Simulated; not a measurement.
Crystal: ZnNi.

```
Zn Ni
1.0
     2.75418    0.00000    0.00000
     0.00000    2.75418    0.00000
     0.00000    0.00000    3.21400
Zn Ni
1 1
Direct
  0.50000 0.50000 0.50000
  0.00000 0.00000 0.00000
```

Base run:

```yaml
Program: an electronic-structure code
Functional: PBE
Potentials_or_basis: built-in PAW
Cutoff: "420 eV (not typed: the program's choice for these potentials)"
k_mesh: 8 × 8 × 7
Occupations: fermi-dirac, width 0.05 eV
Spin: collinear spin, ferromagnetic start
Starting_moments: "[0.0, 0.2] μB"
Fixed_moment: 0.2 μB
```

Its results: pressure -1.2 GPa; site moments Zn +0.01; Ni +0.16 μB.

**Question.** The run is repeated on the same cell with these changes: fixed moment from 0.2 μB to 1 μB; moments at the start from [0.0, 0.2] to [0.0, 1.0]. What comes out?

**Answer.** Pressure 2.9 GPa; site moments Zn +0.07; Ni +0.81 μB.

Caveats: the total moment is fixed, so each spin has its own Fermi level; the thresholds are loose for stress.

Cost: of two timed runs behind this (PBE single point; inputs of 2 atoms), the shorter took 1.9 s of wall time and the longer 2.1 s, on 2 threads of AMD EPYC 7R13 (Zen 3). The hosts were shared, so the times are rough. The program was a development build.
